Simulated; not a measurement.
K2CO3: gradients before and after relaxing the atoms

Start: a computed structure from the Materials Project (it need not be an observed phase), atoms as given.

Space group C2/c (No. 15); a = 5.5959, b = 10.0292, c = 6.7060 Å, β = 101.02°.

```
site  Wyckoff  site symmetry       x       y       z
  K1       4e              2  0.5000  0.1655  0.7500
  K3       4a             -1  0.0000  0.0000  0.5000
   C       4e              2  0.5000  0.1676  0.2500
  O7       8f              1  0.6724  0.8966  0.6870
  O8       4e              2  0.5000  0.7031  0.7500
```

One atom of each set is listed; the run and its k-mesh use a cell of 12 atoms with edges of 5.74, 5.74, 6.71 Å.

Method: Kohn–Sham DFT, PBE, plane waves and PAW, scalar-relativistic, 420 eV cutoff, Γ-centred 5×5×4 k-points, Fermi–Dirac smearing 0.02 eV.

The largest force at the start is 0.18 eV/Å. Relaxing the ions at fixed cell moves them by 0.010 Å at most (atom 8, O) and 0.006 Å rms.

```
site  moved (Å)  first shell before   first shell after  V_zz before (10²¹ V/m²)  η before
  K1      0.004  8 O at 2.82–2.97 Å  8 O at 2.82–2.97 Å                     1.99      0.35
  K3      0.000  6 O at 2.62–2.72 Å  6 O at 2.62–2.72 Å                     0.73      0.48
   C      0.007       3 O at 1.30 Å       3 O at 1.30 Å                     2.60      0.01
  O7      0.007       1 C at 1.30 Å       1 C at 1.30 Å                   -11.77      0.98
  O8      0.010       1 C at 1.30 Å       1 C at 1.30 Å                   -11.91      0.95
```

Q: How do the gradients change?

A: 

```csv
site,V_zz after,η after,change of V_zz
K1,1.97,0.39,-0.02
K3,0.81,0.60,+0.08
C,2.59,0.01,-0.01
O7,-11.81,0.99,-0.04
O8,-11.93,0.96,-0.02
```

The largest change of V_zz is on K3, from 0.73 to 0.81. In per cent, |V_zz| changes by -1 to +11 on K, 0 on C, 0 on O (all sites that start above 0.5).

Of two timed runs behind this (inputs of 12 atoms), the shorter took 45 s of wall time and the longer 80 s, on one thread of Arm Neoverse N1. Launch command: `dft run input.yaml --threads 1 --pin off --max-ram 3072MiB --backend cpu --events-out ev --progress --plain --runs-dir out`. The hosts were shared, and the program was a development build.
